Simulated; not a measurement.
# CsH2SNO3: a single-point run

Aim: the field gradients at the nuclei of CsH2SNO3, from a sound single-point run.

Computed with an electronic-structure code (DFT, PBE, plane-wave PAW, default files, scalar-relativistic, unless a step's input says otherwise).

**1. The structure to begin with**

Symmetry: P2_1/c, No. 14, monoclinic system. Conventional cell: a = 8.323 Å, b = 7.654 Å, c = 8.723 Å, α = 90.00°, β = 115.27°, γ = 90.00°. Around Cs (site symmetry 1) lie 8 O at 3.16 to 3.52 Å and 1 H at 3.39 Å and 2 N at 3.43 to 3.73 Å. H (site symmetry 1) is surrounded by 1 N at 1.03 Å. Around S (site symmetry 1) lie 3 O at 1.47 to 1.48 Å and 1 N at 1.68 Å. N (site symmetry 1) has 2 H at 1.03 Å as nearest neighbours. Around O (site symmetry 1) lie 1 S at 1.48 Å. O (site symmetry 1) has 1 S at 1.47 Å as nearest neighbours.

As a file:

```cif
data_structure
_symmetry_space_group_name_H-M 'P 1'
_symmetry_Int_Tables_number 1
_cell_length_a 8.3231
_cell_length_b 7.6542
_cell_length_c 8.7232
_cell_angle_alpha 90.000
_cell_angle_beta 115.273
_cell_angle_gamma 90.000
_cell_volume 502.53
loop_
_atom_site_label
_atom_site_type_symbol
_atom_site_fract_x
_atom_site_fract_y
_atom_site_fract_z
_atom_site_occupancy
Cs1 Cs 0.18371 0.85400 0.94049 1
Cs2 Cs 0.81629 0.35400 0.55951 1
Cs3 Cs 0.81629 0.14600 0.05951 1
Cs4 Cs 0.18371 0.64600 0.44049 1
H1 H 0.52961 0.00750 0.34075 1
H2 H 0.47039 0.50750 0.15925 1
H3 H 0.47039 0.99250 0.65925 1
H4 H 0.52961 0.49250 0.84075 1
H5 H 0.64344 0.88253 0.26428 1
H6 H 0.35656 0.38253 0.23572 1
H7 H 0.35656 0.11747 0.73572 1
H8 H 0.64344 0.61747 0.76428 1
S1 S 0.72868 0.84838 0.54492 1
S2 S 0.27132 0.34838 0.95508 1
S3 S 0.27132 0.15162 0.45508 1
S4 S 0.72868 0.65162 0.04492 1
N1 N 0.65443 0.96260 0.36377 1
N2 N 0.34557 0.46260 0.13623 1
N3 N 0.34557 0.03740 0.63623 1
N4 N 0.65443 0.53740 0.86377 1
O1 O 0.59640 0.71274 0.53143 1
O2 O 0.40360 0.21274 0.96857 1
O3 O 0.40360 0.28726 0.46857 1
O4 O 0.59640 0.78726 0.03143 1
O5 O 0.74621 0.98090 0.67396 1
O6 O 0.25378 0.48090 0.82604 1
O7 O 0.25378 0.01910 0.32604 1
O8 O 0.74621 0.51910 0.17396 1
O9 O 0.89843 0.77179 0.56606 1
O10 O 0.10157 0.27179 0.93394 1
O11 O 0.10157 0.22821 0.43394 1
O12 O 0.89843 0.72821 0.06606 1
```

**2. The calculation**

File input.yaml:

```yaml
crystal:
  lattice:
    - [8.3230546831, 0.0, 0.0]
    - [0.0, 7.654174, 0.0]
    - [-3.7241519594, 0.0, 7.888296586]
  atoms:
    - { symbol: Cs, position: [0.18371, 0.853999, 0.940486] }
    - { symbol: Cs, position: [0.81629, 0.353999, 0.559514] }
    - { symbol: Cs, position: [0.81629, 0.146001, 0.059514] }
    - { symbol: Cs, position: [0.18371, 0.646001, 0.440486] }
    - { symbol: H, position: [0.529606, 0.007501, 0.340752] }
    - { symbol: H, position: [0.470394, 0.507501, 0.159248] }
    - { symbol: H, position: [0.470394, 0.992499, 0.659248] }
    - { symbol: H, position: [0.529606, 0.492499, 0.840752] }
    - { symbol: H, position: [0.643439, 0.882528, 0.264279] }
    - { symbol: H, position: [0.356561, 0.382528, 0.235721] }
    - { symbol: H, position: [0.356561, 0.117472, 0.735721] }
    - { symbol: H, position: [0.643439, 0.617472, 0.764279] }
    - { symbol: S, position: [0.728684, 0.848384, 0.544923] }
    - { symbol: S, position: [0.271316, 0.348384, 0.955077] }
    - { symbol: S, position: [0.271316, 0.151616, 0.455077] }
    - { symbol: S, position: [0.728684, 0.651616, 0.044923] }
    - { symbol: "N", position: [0.654431, 0.962596, 0.363769] }
    - { symbol: "N", position: [0.345569, 0.462596, 0.136231] }
    - { symbol: "N", position: [0.345569, 0.037404, 0.636231] }
    - { symbol: "N", position: [0.654431, 0.537404, 0.863769] }
    - { symbol: O, position: [0.596403, 0.712742, 0.531432] }
    - { symbol: O, position: [0.403597, 0.212742, 0.968568] }
    - { symbol: O, position: [0.403597, 0.287258, 0.468568] }
    - { symbol: O, position: [0.596403, 0.787258, 0.031432] }
    - { symbol: O, position: [0.746215, 0.980897, 0.673959] }
    - { symbol: O, position: [0.253785, 0.480897, 0.826041] }
    - { symbol: O, position: [0.253785, 0.019103, 0.326041] }
    - { symbol: O, position: [0.746215, 0.519103, 0.173959] }
    - { symbol: O, position: [0.898425, 0.771792, 0.566061] }
    - { symbol: O, position: [0.101575, 0.271792, 0.933939] }
    - { symbol: O, position: [0.101575, 0.228208, 0.433939] }
    - { symbol: O, position: [0.898425, 0.728208, 0.066061] }
kpoints:
  mp_grid: { grid: [3, 3, 3] }
scf:
  occupations: { method: fermi_dirac, width: 0.02 }
  convergence: { dr2_threshold: 1.0e-20 }
  max_iter: 80
hamiltonian:
  xc: pbe
  pseudopotentials: { kind: paw }
output:
  forces: true
  stress: true
  populations: true
  efg:
    quadrupole_moments_barn:
      Cs: -0.00343
      H: 0.00285783
      S: -0.0694
      "N": 0.02044
      O: -0.02558
    contact_densities: true
```

On the command line:

```
$ dft run input.yaml --threads 1 --pin off --max-ram 2560MiB --backend cpu --events-out ev --progress --plain --runs-dir out
```

**Question.** How will this run end, and is anything wrong with its input?

The program finished normally, with warnings (gradients without spin orbit). Convergence says nothing about whether the input makes sense.

In the input, scf.convergence.dr2_threshold is 1.0e-20. The risk: threshold needlessly tight. Once met, so tight a threshold does no harm; it costs cycles.

To check: delete scf.convergence.dr2_threshold (the default then holds).

Of two timed runs behind this (inputs of 32 atoms), the shorter needed 38 s of wall time and the longer 62 s, on one thread of Intel Xeon Platinum 8559C (Emerald Rapids). The hosts were shared, so the times are rough. The program was a development build.
